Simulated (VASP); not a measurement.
A run of VASP 6.6.1 is set up as follows.

Contents of POSCAR:

```
SiRu
1.0
    2.8080541918      0.0000000000      0.0000000000
    0.0000000000      2.8080541918      0.0000000000
    0.0000000000      0.0000000000      2.8080541918
Si Ru
1 1
Direct
    0.5000000000      0.5000000000      0.5000000000
    0.0000000000      0.0000000000      0.0000000000
```

The input INCAR.step1:

```
PREC = Accurate ; ENCUT = 520
ISMEAR = 0 ; SIGMA = 0.1
LREAL = F ; LASPH = T
NELM = 100 ; NBANDS = 16
GGA = PE ; ALGO = Normal
EDIFF = 1E-4 ; LWAVE = T
LCHARG = F
```

Contents of INCAR.step2:

```
PREC = Accurate ; ENCUT = 520
EDIFF = 1E-7 ; ISMEAR = 0
SIGMA = 0.1 ; LREAL = F
LASPH = T ; NELM = 100
ALGO = Normal ; ISIF = 2
LWAVE = F ; LCHARG = T
METAGGA = R2SCAN ; LMIXTAU = T
LELF = T ; LVHAR = T
NBANDS = 16 ; ISTART = 1
```

Contents of KPOINTS:

```
Automatic mesh
0
Gamma
  14 14 14
```

Potentials or basis: VASP PAW PBE potentials, release 64 (Si, Ru_pv).

Launch:

```console
$ cat potpaw_PBE.64/Si/POTCAR potpaw_PBE.64/Ru_pv/POTCAR > POTCAR
$ cp INCAR.step1 INCAR
$ mpirun -np 1 vasp_std > vasp.out
$ cp INCAR.step2 INCAR
$ mpirun -np 1 vasp_std > vasp.out
```

Problem. What does it give for the band gap on the k mesh?

Solution. None (metal or under the smearing width).

Problem. What does it give for the pressure?

Solution. 41.3 GPa.

Caveat: the pressure on the cell as given is tens of GPa; the PAW data sets were made with another functional, which shifts forces and pressure a little.

Time and hardware: the r2SCAN single point behind this (2 atoms in its input) needed 83 s of wall time on one MPI rank of AMD EPYC 9R45 (Zen 5). The host was shared with other jobs.
